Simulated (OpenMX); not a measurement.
Crystal: CdO.

```
Cd O
1.0
     3.64389    0.00000    0.00000
    -1.82195    3.15571    0.00000
     0.00000    0.00000    5.72849
Cd O
2 2
Direct
  0.33333 0.66667 0.99866
  0.66667 0.33333 0.49866
  0.33333 0.66667 0.38624
  0.66667 0.33333 0.88624
```

Measurements of this composition are mostly on another form, of space group No. 225.

Base run:

```yaml
Program: OpenMX 3.8.5
Functional: LDA
Potentials_or_basis: OpenMX 2013 LDA set, Cd7.0-s3p2d2, O6.0-s2p2d1, grid cutoff 500 Ry
k_mesh: 7 × 7 × 5
Occupations: fermi-dirac, width 0.05 eV
Spin: no spin polarisation
```

Its results: pressure -5.4 GPa; largest force 0.058 eV/Å.

Task: The run is repeated on the same cell with these changes: functional from LDA to PBE; potentials or basis from OpenMX 2013 LDA set, Cd7.0-s3p2d2, O6.0-s2p2d1, grid cutoff 500 Ry to OpenMX 2013 PBE set, Cd7.0-s3p2d2, O6.0-s2p2d1, grid cutoff 500 Ry. What comes out?

Result: Pressure 3.4 GPa; largest force 0.048 eV/Å.

Caveats: the basis of atomic orbitals isn't converged, which shifts pressures, moduli and gaps.

Wall-clock times with 4 atoms in the input: LDA band structure, 2.2 min; PBE band structure, 2.3 min. They ran on one thread of Arm Neoverse V1. Launch command: `openmx CdO.dat -nt 1 > CdO.std`. Each time covers all that its run computed. The hosts were shared with other jobs.
